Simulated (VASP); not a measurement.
Runs of VASP 6.6.1 on CSO. It takes space group R3m (No. 160, trigonal). Conventional cell: a = 6.588 Å, b = 6.588 Å, c = 6.071 Å, α = 90.00°, β = 90.00°, γ = 120.00°. S (site symmetry 3m) is surrounded by 1 C at 1.56 Å. O (site symmetry 3m) has 1 C at 1.18 Å as nearest neighbours. Around C (site symmetry 3m) lie 1 O at 1.18 Å. The cell comes from a database or a generator and needn't be the stable form of this composition.

```csv
task,level,potentials or basis,cell,k mesh,cutoff (eV),smearing,grid for exact exchange (PRECFOCK),k-point spacing,optimiser,atoms held fixed (from 0),other keys,gap on the mesh (eV),pressure (GPa),relaxed volume (Å³/atom)
single point,HSEsol+D4,"VASP PAW PBE potentials, release 64 (S, O, C)",as given,4 × 4 × 4,520,tetrahedron,Fast,-,-,-,-,6.28,-2.9,-
relaxation of cell and atoms,optPBE-vdW,"VASP PAW PBE potentials, release 64 (S, O, C)",relaxed from: volume scaled by 0.92,7 × 7 × 7,600,tetrahedron,-,-,-,-,-,(a),0.0,21.35
relaxation of cell and atoms,LDA,"VASP PAW LDA potentials, release 64 (S, O_s, C_s)",relaxed from: volume scaled by 1.25,-,480,gaussian 0.05 eV,-,0.3,BFGS,-,KSPACING = 0.3; PREC = High,4.14,0.0,(b)
dielectric tensor,HSE03+D3,"VASP PAW PBE potentials, release 64 (S, O, C)",as given,4 × 4 × 4,520,fermi-dirac 0.02 eV,Fast,-,-,-,-,6.01,-,-
relaxation of the atoms,PW91+D4,"VASP PAW PBE potentials, release 64 (S, O, C)","atoms relaxed from: atoms moved at random, drawn with an rms of 0.02 Å",7 × 7 × 7,800,gaussian 0.1 eV,-,-,-,[0],ENCUT = 800; EDIFFG = 0.0001,4.92,-0.5,-
```

Alike in all rows: no spin polarisation.

Task: Fill in the values left out.

Result: (a) 4.66; (b) 17.49.

Caveats: the standard files for N, O and F lose accuracy on very short bonds (some runs); the PAW data sets were made with another functional, which shifts forces and pressure a little (some runs); an odd mesh through Γ misses points on the zone boundary, where band edges often lie (some runs).

Runs at the PBE level aren't shown here.

Time and hardware: 5 timed runs behind this (inputs of 3 atoms) took 2.4 to 24 min of wall time each (median 9.9 min), on one MPI rank of AMD EPYC 9R45 (Zen 5) or Intel Xeon Platinum 8559C (Emerald Rapids). Among them: HSEsol+D4 single point, 2.4 min; LDA cell relaxation, 3.4 min; PW91+D4 relaxation, 9.9 min; optPBE-vdW cell relaxation, 20 min. Launch command of the longest: `mpirun -np 1 vasp_std > vasp.out`. Each time covers all that its run computed. The hosts were shared with other jobs, which can slow a run.
